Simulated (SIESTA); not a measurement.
HoBi:

```
Bi Ho
1.0
     0.00000    3.11400    3.11400
     3.11400    0.00000    3.11400
     3.11400    3.11400    0.00000
Bi Ho
1 1
Direct
  0.50000 0.50000 0.50000
  0.00000 0.00000 0.00000
```

Base run:

```yaml
Program: SIESTA 5.4.2
Functional: PBE
Potentials_or_basis: PseudoDojo 0.4 standard with PseudoDojo 3+ lanthanides (4f in the core) (PBE files)
Basis: TZP (energy shift 0.01 Ry)
Grid_cutoff: 800 Ry
Energy_shift: 0.01 Ry
k_mesh: 7 × 7 × 7
Occupations: fermi-dirac, width 0.05 eV
Spin: collinear spin, ferromagnetic start
Starting_moments: "[0.0, 4.0] μB"
```

Its results: band gap on the k mesh none (metal or under the smearing width); pressure 0.4 GPa; net moment 0.00 μB per cell.

The run is repeated on the same cell with these changes: basis from TZP (energy shift 0.01 Ry) to DZP (energy shift 0.002 Ry); energy shift from 0.01 Ry to 0.002 Ry. What comes out?

Band gap on the k mesh none (metal or under the smearing width); pressure 2.2 GPa; net moment 0.00 μB per cell.

Caveats: the magnetic or orbital state may not be the lowest; semicore shells carry a single zeta, which can move pressures by several GPa and volumes by a few percent; spin-orbit coupling is left out, which moves the levels of the heavy elements; the 4f electrons are frozen in the core as for a trivalent ion, so they carry no moment and show no levels; the basis of atomic orbitals isn't converged, which shifts pressures, moduli and gaps.

Of two timed runs behind this (PBE band structure; inputs of 2 atoms), the shorter took 98 s of wall time and the longer 2.6 min, on one thread of Arm Neoverse V1. Launch command of the longer: `siesta HoBi.fdf > HoBi.out 2>&1`. The hosts were shared with other jobs.
